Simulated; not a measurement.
Method: DFT PBE, scalar-relativistic, plane waves, PAW.

Settings: cutoff 420 eV, Γ-centred mesh 12×12×6 on the computed 4-atom cell, Gaussian smearing of 0.02 eV; no spin polarisation.

Structure with the computed forces (eV/Å) in the last three columns:

```xyz
4
Lattice="2.4547 0.0000 0.0000 -1.2273 2.1258 0.0000 0.0000 0.0000 5.1704" Properties=species:S:1:pos:R:3:forces:R:3 pbc="T T T" pressure_GPa=6.87
H     0.0000    1.4172    3.9765    0.0000    0.0000   -0.3170
H     1.2273    0.7086    1.1939    0.0000    0.0000    0.3170
C     0.0000    1.4172    2.8664    0.0000    0.0000   -2.8990
C     1.2273    0.7086    2.3040    0.0000    0.0000    2.8990
```

Stress tensor (GPa, compression positive):

```
 17.57   0.00   0.00
  0.00  17.57   0.00
  0.00   0.00 -14.53
```

The cell holds layers, and where no dispersion correction was added their binding is poorly described.

The PBE single point behind this (4 atoms in its input) needed 1.1 s of wall time on one thread (processor not recorded). The program was a development build.
